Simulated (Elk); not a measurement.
Crystal: BaTe.

```
Ba Te
1.0
     0.00000    3.41000    3.41000
     3.41000    0.00000    3.41000
     3.41000    3.41000    0.00000
Ba Te
1 1
Direct
  0.00000 0.00000 0.00000
  0.50000 0.50000 0.50000
```

Base run:

```yaml
Program: Elk 11.2.3 (patched build)
Functional: TB-mBJ
Potentials_or_basis: APW+lo
rgkmax: 8
k_mesh: 7 × 7 × 7
Occupations: fermi-dirac, width 0.05 eV
Spin: no spin polarisation
```

Its results: band gap on the k mesh 2.11 eV, indirect (least direct gap 2.42 eV).

Q: The run is repeated on the same cell with these changes: functional from TB-mBJ to LDA. What comes out?

A: Band gap on the k mesh 1.36 eV, indirect (least direct gap 1.71 eV).

Caveats: spin-orbit coupling is left out, which moves the levels of the heavy elements; some core charge leaks from the spheres; this is a model potential without an energy functional, so only levels have meaning (some runs).

A k mesh can miss the band edges.

Wall time of the runs with 2 atoms in the input: LDA band structure, 8.9 s; TB-mBJ band structure, 63 s. They ran on 4 threads of Arm Neoverse V2. Launch command: `OMP_NUM_THREADS=4 elk`. This isn't a like-for-like benchmark. The hosts were shared with other jobs, which can slow a run.
